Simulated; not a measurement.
Theory: DFT PBE, scalar-relativistic, plane waves, PAW. All cells share a 420 eV cutoff and Γ-centred k meshes spaced at most about 0.3 Å⁻¹ (about 0.25 or finer for metals, 2π included). No spin polarisation.

Each guess is relaxed in cell and atoms at zero pressure, on a coarse mesh first where it starts far from rest and then on a converged one. The steps can't lower the symmetry of the start, but it can rise. Energies are static (0 K, no zero-point motion).

Two unrelaxed guesses for MgO:

A.

Space group Pmmm (No. 47). a = 2.821 Å, b = 3.185 Å, c = 7.358 Å, α = 90.00°, β = 90.00°, γ = 90.00°
| atom | site | symmetry | x | y | z |
| --- | --- | --- | --- | --- | --- |
| Mg | 2t | mm2 | 0.5000 | 0.5000 | 0.1780 |
| Mg | 1c | mmm | 0.0000 | 0.0000 | 0.5000 |
| O | 2s | mm2 | 0.5000 | 0.0000 | 0.3219 |
| O | 1e | mmm | 0.0000 | 0.5000 | 0.0000 |

B.

Space group P-6m2 (No. 187). a = 3.207 Å, b = 3.207 Å, c = 8.274 Å, α = 90.00°, β = 90.00°, γ = 120.00°
```json
{"atom": "Mg", "site": "1e", "symmetry": "-6m2", "x": "0.6667", "y": "0.3333", "z": "0.0000"}
{"atom": "Mg", "site": "2h", "symmetry": "3m.", "x": "0.3333", "y": "0.6667", "z": "0.2479"}
{"atom": "O", "site": "2g", "symmetry": "3m.", "x": "0.0000", "y": "0.0000", "z": "0.8680"}
{"atom": "O", "site": "1d", "symmetry": "-6m2", "x": "0.3333", "y": "0.6667", "z": "0.5000"}
```

Question: Which guess leads to the lower structure, and by how much?

Answer: A ends lower, by 0.35 eV/atom. A: Pmmm at 11.0 Å³/atom → Pmmm at 12.5 Å³/atom; B: P-6m2 at 12.3 Å³/atom → P-6m2 at 12.0 Å³/atom. Counting O atoms around Mg (those within 1.25 times the shortest such distance or 1.15 times the sum of covalent radii; a plus sign parts nearer from farther groups; a slash parts the counts of unlike sites), the end of A has Mg 4 and the end of B has Mg 1+3/6. End of A. Conventional cell: a = 2.979 Å, b = 3.234 Å, c = 7.781 Å. Around Mg on a site of symmetry mm2 lie 4 O at 2.00–2.01 Å; Mg on a site of symmetry mmm is surrounded by 4 O at 2.02 Å; around O on a site of symmetry mm2 lie 4 Mg at 2.01–2.02 Å; 1 more site not described. End of B. Conventional cell: a = 3.121 Å, c = 8.560 Å. Around Mg on a site of symmetry -6m2 lie 6 O at 2.24 Å; Mg on a site of symmetry 3m has 1 O at 1.78 Å and 3 O at 2.15 Å; around O on a site of symmetry 3m lie 6 Mg at 2.15–2.24 Å; 1 more site not described.

Ends held by symmetry can be saddle points. Neither end is the lowest form computed: that has the rock salt type, space group Fm-3m (No. 225), is reached from a Materials Project cell and lies 0.31 eV/atom below the better end. Some structure types and database cells were kept out of the candidates from the start, so a known form may be missing.
